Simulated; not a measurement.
# Bands of LiAlO₂

```xyz
4
Lattice="1.4001 0.8084 4.7387 -1.4001 0.8084 4.7387 0.0000 -1.6168 4.7387" Properties=species:S:1:pos:R:3 pbc="T T T"
Li    0.0000    0.0000    0.0000
Al    0.0000    0.0000    7.1080
O     0.0000    0.0000    3.3763
O     0.0000    0.0000   10.8397
```

Atoms are numbered in the order listed.

The geometry is COD entry 9009880, unchecked; take it as a test cell.

The calculation used DFT, PBE, all-electron LAPW, scalar-relativistic.

Settings: a Γ-centred 12×12×12 k mesh, Fermi–Dirac smearing of 0.03 eV, basis error target 0.5 meV/atom, no spin polarisation.

Points in fractions of the reciprocal vectors of this cell: Γ (0, 0, 0), T (0.5, 0.5, 0.5), H2 (0.814, 0.186, 0.5), H0 (0.5, -0.186, 0.186), L (0.5, 0, 0), S0 (0.343, -0.343, 0), S2 (0.657, 0, 0.343), F (0.5, 0, 0.5). The path joins them by straight lines in the order Γ–T–H2–H0–L–Γ–S0–S2–F; legs that retrace an earlier one aren't tabulated. Energies are in eV from the top of the valence band.

(1) List the levels at H0 between -5 and 5 eV.

(2) List the levels at F between -5 and 5 eV.

(3) List the levels at T between -5 and 5 eV.

(4) What is the band gap?

Answers

(1) -4.44, -4.09, -2.88, -1.12, -1.01.

(2) -2.17, -1.73, -0.77, -0.63.

(3) -3.79, -1.68, -0.95 (×2), -0.21 (×2).

(4) 6.50 eV, indirect from the line Γ–S0 (0.343, -0.343, 0) to Γ.

Run time: the run behind this (4 atoms in its input) took 49 s of wall time on one thread (processor not recorded). The program was a development build.
